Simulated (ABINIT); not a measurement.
A run of ABINIT 10.8.3 (patched build) is set up as follows.

Contents of run.abi:

```
# Pseudopotentials
pp_dirpath "./"
pseudos "Ni.GGA_PBE-JTH.xml, Ti.GGA_PBE-JTH.xml"

# Structure
acell 2.98806613 2.98806613 2.98806613 Angstrom
rprim
     1.0000000000     0.0000000000     0.0000000000
     0.0000000000     1.0000000000     0.0000000000
     0.0000000000     0.0000000000     1.0000000000
ntypat 2
znucl 28 22
natom 2
typat 1 2
xred
     0.0000000000     0.0000000000     0.0000000000
     0.5000000000     0.5000000000     0.5000000000

# Plane-wave basis
ecut 41.0
pawecutdg 63.0
pawxcdev 0

# k points
kptopt 1
ngkpt 9 9 9
nshiftk 1
shiftk 0.0 0.0 0.0

# Exchange and correlation
ixc 11

# Bands and occupations
nband 19
occopt 3
tsmear 0.05 eV

# SCF cycle
nstep 100
tolvrs 1.0e-9

# Output
iomode 3
prtwf 0
prtden 0
prteig 0
prtebands 0
enunit 1
```

Potentials or basis: JTH PAW PBE v2.0.

The run is started by

```sh
$ abinit run.abi > log 2>&1
```

Predict the band gap on the k mesh.

none (metal or under the smearing width).

What does it give for the pressure?

4.1 GPa.

Spin polarisation is off, so any magnetic state and its effect on volume and gap are missing.

Cost: the PBE single point behind this (2 atoms in its input) needed 1.9 min of wall time on one thread of Arm Neoverse V2. The host was shared with other jobs, which can slow a run.
